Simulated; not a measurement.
A single-point run of the program (plane waves, PAW) on SnS (started from an entry of an open crystallographic database), with the lines that name the functional removed. Cell and atoms come from a relaxation with r2SCAN+rVV10.

```
CELL_PARAMETERS angstrom
0.00000 2.88843 2.88843
2.88843 0.00000 2.88843
2.88843 2.88843 0.00000
ATOMIC_POSITIONS crystal
Sn 0.50000 0.50000 0.50000
S 0.00000 0.00000 0.00000
```

```
Pseudopotential: Sn, paw_fr, valence charge 14, recommended cutoff 420 eV
Pseudopotential: S, paw_fr, valence charge 6, recommended cutoff 420 eV
Crystal: 2 atoms, lattice volume = 48.196 Å³
Basis set: ecut = 420 eV, 941 PW (Γ)
Bands: 28, of which v1, the nominal top of the filled ones, is band 20 counted from 1 (19 counted from 0)
Symmetry: 48 space group operations + 48 with time reversal
Magnetic group: BNS 225.117 (UNI 1619)
k-points: 8 of 64
Projection manifold: j_resolved (fully-relativistic pseudo-atomic orbitals)
hybrid outer 1: dexx = +4.207e-3 eV, tail = 3.75e-5 eV
hybrid outer 2: dexx = +2.965e-7 eV, tail = 1.03e-7 eV, Δε = 3.50e-3 eV
hybrid SCF converged: 2 outer / 9 inner (+5 warm-up)
Free energy (F): -6929.532822 eV
Fermi energy:    9.153053 eV
--- Band table (eV; the first three rows and the last of 8) ---
  k-point 0: bands = […, 3.4679, 3.4679, 5.3671, 5.3671, 5.5483, 5.5483, 5.5483, 5.5483, 13.7153, 13.7153, 14.5448, 14.5448, 14.5448, 14.5448, …]
  k-point 1: bands = […, 1.0367, 1.0367, 5.5241, 5.5241, 5.6187, 5.6187, 7.4714, 7.4714, 11.2593, 11.2593, 11.7640, 11.7640, 12.0342, 12.0342, …]
  k-point 2: bands = […, -0.6755, -0.6755, 5.6828, 5.6828, 5.7373, 5.7373, 8.8252, 8.8252, 9.4809, 9.4809, 10.2977, 10.2977, 10.6783, 10.6783, …]
  k-point 7: bands = […, 0.8928, 0.8928, 2.7074, 2.7074, 2.7871, 2.7871, 7.3544, 7.3544, 10.8251, 10.8251, 13.6761, 13.6761, 13.7335, 13.7335, …]
```

bands.tsv, columns around the gap (it counts bands from 0):
```tsv
# k_distance	band_10	band_11	band_12	band_13	band_14	band_15	band_16	band_17	band_18	band_19	band_20	band_21	band_22	band_23	band_24	band_25	band_26	band_27
# fermi_ev = 9.153052
# [0, 0, 0] at k_distance = 0.000000
# [0.5, 0, 0.5] at k_distance = 1.087648
# [0.625, 0.25, 0.625] at k_distance = 1.472189
# [0.375, 0.375, 0.75] at k_distance = 2.138235
# [0.5, 0.5, 0.5] at k_distance = 2.804280
# [0.5, 0.25, 0.75] at k_distance = 3.573363
# [-0.061198, -0.053223, 0.47819] at k_distance = 4.438061
# [-0.0625, -0.0507, 0.477214] at k_distance = 4.444587
# [0.5, 0.475, 0.525] at k_distance = 5.579987
# levels_relative_to = fermi_ev
0.000	-16.369	-16.369	-5.685	-5.685	-3.786	-3.786	-3.605	-3.605	-3.605	-3.605	4.562	4.562	5.392	5.392	5.392	5.392	5.989	5.989
1.088	-14.758	-14.758	-7.300	-7.300	-6.890	-6.890	-5.270	-5.270	-5.123	-5.123	2.847	2.847	5.501	5.501	5.966	5.966	6.049	6.049
1.472	-14.768	-14.768	-8.448	-8.448	-6.821	-6.821	-4.671	-4.671	-3.414	-3.414	3.065	3.065	3.827	3.827	5.186	5.186	5.787	5.787
2.138	-14.768	-14.768	-8.448	-8.448	-6.821	-6.821	-4.671	-4.671	-3.414	-3.414	3.065	3.065	3.827	3.827	5.186	5.186	5.787	5.787
2.804	-15.148	-15.148	-9.829	-9.829	-3.470	-3.470	-3.416	-3.416	-0.328	-0.328	0.328	0.328	1.145	1.145	1.525	1.525	8.536	8.536
3.573	-14.724	-14.724	-8.260	-8.260	-6.446	-6.446	-6.366	-6.366	-1.799	-1.799	1.672	1.672	4.523	4.523	4.580	4.580	7.880	7.880
4.438	-15.136	-15.136	-9.781	-9.781	-3.708	-3.708	-3.484	-3.484	-0.246	-0.246	-0.044	-0.044	1.372	1.372	2.000	2.000	8.381	8.381
4.445	-15.135	-15.135	-9.782	-9.782	-3.704	-3.704	-3.487	-3.487	-0.247	-0.247	-0.045	-0.045	1.375	1.375	1.994	1.994	8.383	8.383
5.580	-15.139	-15.139	-9.806	-9.806	-3.589	-3.589	-3.475	-3.475	-0.224	-0.224	0.010	0.010	1.324	1.324	1.790	1.790	8.453	8.453
```
In order the rows are Γ, X, U, K, L, W, (-0.061, -0.053, 0.478), (-0.062, -0.051, 0.477), L–W (0.10).

**Question.** Which functional gave these numbers?
A. HSE06+SOC
B. r2SCAN+SOC
C. PBE+SOC
D. PBE

**Answer.** A. HSE06+SOC. The exchange loop shows exact exchange. Each band holds one electron and the count is doubled, so the run is non-collinear with spin-orbit coupling. With HSE06+SOC the valence top lies at L–W (0.10 of the way from L) and the conduction bottom at k = (-0.062, -0.051, 0.477), 0.18 eV higher; the smallest vertical gap, at k = (-0.061, -0.053, 0.478), is 0.20 eV.

Run as `dft run input.yaml --threads 2 --pin off --max-ram 2211MiB --backend cpu --events-out ev --progress --plain --runs-dir out`.

Non-magnetic throughout; all numbers are computed.

The meshes of the hybrids are coarse, so their gaps aren't converged to the digits shown.

Timing: 4 timed runs behind this (inputs of 2 atoms) needed 1.1 to 97 s of wall time each, on 2 threads (processor not recorded). For example: PBE band structure, 1.1 s; r2SCAN+rVV10 relaxation, 9.5 s. The times give a sense of scale, and aren't a controlled comparison. The program was a development build.
